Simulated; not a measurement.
Bulk crystal (GaN) after relaxation:

```cif
data_structure
_symmetry_space_group_name_H-M 'F-43m'
_symmetry_Int_Tables_number 216
_cell_length_a 4.4554
_cell_length_b 4.4554
_cell_length_c 4.4554
_cell_angle_alpha 90.000
_cell_angle_beta 90.000
_cell_angle_gamma 90.000
_cell_volume 88.44
loop_
_atom_site_label
_atom_site_type_symbol
_atom_site_symmetry_multiplicity
_atom_site_Wyckoff_symbol
_atom_site_fract_x
_atom_site_fract_y
_atom_site_fract_z
_atom_site_occupancy
Ga1 Ga 4 a 0.00000 0.00000 0.00000 1
N1 N 4 d 0.25000 0.25000 0.75000 1
```

Miller indices refer to the conventional cell of F-43m (No. 216), a = 4.455 Å, b = 4.455 Å, c = 4.455 Å, α = 90.00°, β = 90.00°, γ = 90.00°. The bulk's gap is 1.96 eV.

Computed with DFT LDA, scalar-relativistic, plane waves, PAW. Cutoff 420 eV, Gaussian smearing of 0.05 eV, no spin polarisation. A dipole correction acts along the normal.

A relaxed slab with low-index faces, about a nanometre thick, has these properties:

* Surface energy (mean of both faces): 2.17 J/m²
* Gap of the slab on the mesh: 1.68 eV
* Bulk valence band top under the vacuum level: 6.24 eV
* Bulk conduction band bottom under the vacuum level: 4.28 eV

Q: Which low-index plane was cut, and which atoms end it?

A: The (110) plane, with GaN in the top plane and GaN in the bottom one as cut, before relaxation. The planes from bottom to top: GaN, GaN, GaN, GaN, GaN, GaN, GaN.

The reference crystal is the zinc-blende form of GaN, which isn't its usual structure.

Wall times, where recorded: LDA cell relaxation (2 atoms), 4.1 s; LDA single point (2 runs, 2 to 14 atoms), 0.75 to 13 s each; LDA relaxation (14 atoms), 69 s. They ran on 4 threads of Intel Xeon 6975P-C (Granite Rapids). Launch command: `dft run input.yaml --threads 4 --pin off --max-ram 8192MiB --backend cpu --events-out ev --progress --plain --runs-dir out`. The times give a sense of scale, and aren't a controlled comparison. The hosts were shared, and the program was a development build.
